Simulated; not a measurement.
MgZn2O3 (P-3m1) from a database of computed structures, relaxed with r2SCAN in a PAW code. The symmetry is P-3m1 (No. 164, trigonal); a = 3.006 Å, c = 7.343 Å in the conventional setting, 9.58 Å³ an atom. Mg has 6 O at 2.10 Å; Zn has 6 O at 2.13–2.14 Å; O has 3 Mg at 2.10 Å and 3 Zn at 2.14 Å; O has 6 Zn at 2.13 Å.

The axes x, y and z are those of this cell:
```
Mg Zn O
1.0
     3.00571    0.00000    0.00000
    -1.50285    2.60302    0.00000
     0.00000    0.00000    7.34291
Mg Zn O
1 2 3
Direct
  0.00000 0.00000 0.00000
  0.33333 0.66667 0.66829
  0.66667 0.33333 0.33171
  0.33333 0.66667 0.16137
  0.66667 0.33333 0.83863
  0.00000 0.00000 0.50000
```

Unstrained: With PBE the gap is 1.966 eV and direct, at Γ. r2SCAN gives a direct gap of 2.622 eV at Γ. The HSE06 gap is direct at Γ: 3.758 eV. Meshes: PBE 12×12×4, r2SCAN 12×12×4, HSE06 6×6×2. Strains are changes of length per length, and xy shears are angles. After each strain the atoms were relaxed again with r2SCAN within the symmetry that the strain leaves, so tilts or polar shifts that break it weren't tested; points keep the names that they have in the unstrained zone. Calculated for a static, non-magnetic cell.

Task: Estimate what isotropic -0.98 % on every length does to the gap.

Result: PBE: the gap goes from 1.966 to 2.135 eV (+0.169 eV). r2SCAN: the gap goes from 2.622 to 2.798 eV (+0.176 eV). HSE06: the gap goes from 3.758 to 3.964 eV (+0.206 eV). The r2SCAN energy rises by 4.9 meV an atom.

Task: Estimate what uniaxial +0.66 % along x, other directions held does to the gap.

Result: PBE: the gap goes from 1.966 to 1.922 eV (-0.044 eV). r2SCAN: the gap goes from 2.622 to 2.575 eV (-0.047 eV). HSE06: the gap goes from 3.758 to 3.706 eV (-0.052 eV). The r2SCAN energy rises by 0.4 meV an atom.

Task: Apply xy shear, engineering strain (angle) -3.34 %. How far does the gap move, against the unstrained cell?

Result: PBE: the gap goes from 1.966 to 1.902 eV (-0.064 eV). r2SCAN: the gap goes from 2.622 to 2.556 eV (-0.066 eV). HSE06: the gap goes from 3.758 to 3.693 eV (-0.065 eV). The r2SCAN energy rises by 3.3 meV an atom.

The meshes of the hybrids are coarse, so their gaps aren't converged to the digits shown.

Wall time of the runs with 6 atoms in the input: PBE single point (4 runs), 4 to 14 s each; r2SCAN single point (4 runs), 8.5 to 31 s each; HSE06 single point (4 runs), 54 to 84 s each. They ran on 4 threads of Arm Neoverse N1. Launch command: `dft run input.yaml --threads 4 --pin off --max-ram 4608MiB --backend cpu --events-out ev --progress --plain --runs-dir out`. The times give a sense of scale, and aren't a controlled comparison. The hosts were shared, and the program was a development build.
